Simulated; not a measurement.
## Z2 indices of P$_{2}$W (computed with an electronic-structure code)

Space group C2/m (No. 12), 6 atoms in the cell of the first input below: a = 4.536 Å, b = 4.536 Å, c = 7.466 Å, α = 117.36°, β = 117.36°, γ = 40.88°.

The structure is a measured one, not always of the ambient phase, taken without relaxation (pressure 3.4 GPa with this functional, without spin–orbit coupling). Functional: PBE.

Input:

```yaml
crystal:
  lattice:
    - [4.2499995511, -1.5839998327, 0.0]
    - [4.2499995511, 1.5839998327, 0.0]
    - [-3.6613396132, 0.0, 6.5065893128]
  atoms:
    - { symbol: P, position: [0.138, 0.138, 0.0241] }
    - { symbol: P, position: [0.862, 0.862, 0.9759] }
    - { symbol: P, position: [0.5988, 0.5988, 0.3968] }
    - { symbol: P, position: [0.4012, 0.4012, 0.6032] }
    - { symbol: W, position: [0.8418, 0.8418, 0.2935] }
    - { symbol: W, position: [0.1582, 0.1582, 0.7065] }
basis:
  ecutwfc: 420
  ecutrho_ratio: 4
kpoints:
  mp_grid: { grid: [6, 6, 4] }
hamiltonian:
  xc: pbe
scf:
  occupations: { method: gaussian, width: 0.05 }
output:
  forces: true
  stress: true
  eigenvalues: true
  populations: true
  topological_invariants: true
magnetization:
  noncollinear: true
  spin_orbit: true
```

```bash
dft run input.yaml --threads 8 --pin off --max-ram 15360MiB --backend cpu --events-out ev --progress --plain --runs-dir out
```

Time: 98 s on 8 threads of Intel(R) Xeon(R) Platinum 8259CL CPU @ 2.50GHz (Skylake/Cascade Lake), on a shared host, peak memory 3.2 GiB.

Without spin–orbit coupling the gap on a 10×10×6 mesh is 0.00 eV (the bands touch or overlap there). With it, in a separate run (self-consistent on 8×8×4, bands on 12×12×6), the bands overlap in energy by 0.59 eV (an overlap on a mesh is a lower bound, as the extrema may lie between its points). The indices are those of the lowest 48 bands, and their direct separation from the next band is open.

Odd-parity bands among them at the eight time-reversal-invariant momenta (inversion centre at 0.000 0.000 0.000):

```tsv
k	odd bands
0.0 0.0 0.0	22
0.0 0.0 0.5	24
0.0 0.5 0.0	22
0.0 0.5 0.5	24
0.5 0.0 0.0	22
0.5 0.0 0.5	24
0.5 0.5 0.0	22
0.5 0.5 0.5	24
```

Task: What are the Z2 indices by the rule of Fu and Kane?

Result: Each Kramers pair counts once, so δ = (−1)^(odd bands / 2): −, +, −, +, −, +, −, +. The product of all eight gives ν0, the products over the planes k_i = 1/2 the weak indices: (0;000). The Wilson-loop planes give (0;000).

Task: The cell is scaled in volume by 0.96 and 1.05 with the atoms carried along. Do the indices change?

Result: No.

```tsv
volume ratio	pressure with spin–orbit coupling (GPa)	smallest direct separation sampled (eV)	at k	separation	Z2
0.96	12.9	0.038	0.46 0.46 0.13	open	(0;000)
1.00	3.3	0.040	0.45 0.45 0.16	open	(0;000)
1.05	-6.0	0.038	0.45 0.45 0.17	open	(0;000)
```

Caveats: Z2 indices don't see topology that rests on crystal symmetry, and an even number of inversions cancels; atoms feel forces of up to 0.19 eV/Å at volume ratio 1.00; atoms feel forces of up to 0.23 eV/Å at volume ratio 1.05; atoms feel forces of up to 0.40 eV/Å at volume ratio 0.96; bands overlap in energy, so the bands counted are not the filled states; the cell shown stands at 3.3 GPa, so it isn't this functional's equilibrium; the k-mesh was not tested; the smallest direct separation, 0.038 eV, lies at k = (0.45, 0.45, 0.17), away from the time-reversal-invariant momenta; it has to stay open for the indices to be defined, but with an inversion centre they change only where bands swap parity at a time-reversal-invariant momentum.

P₂W comes out as a semimetal with trivial Z2 indices, and they stay trivial across the volumes sampled. The parity products are not all equal: they change sign between the planes k3 = 0 and k3 = 1/2, but each sign occurs an even number of times in every plane that matters, so all the indices cancel.

The bonding suggests a simple origin. One P–P pair is centred on the origin and a W–W pair on the inversion centre halfway along the third axis. An even bonding orbital on the W–W pair changes its parity eigenvalue between the two planes through its Bloch phase alone, so the alternation needs no band inversion. Formal electron counting, with one paired and one isolated kind of phosphorus, leaves a d electron on each W for such a bond.

The overlap of 0.59 eV shows that this bonding picture does not produce an insulator; broad W d–P p bands probably leave both electron and hole pockets. Trivial indices therefore do not rule out surface states, but give no reason to expect topologically protected ones.
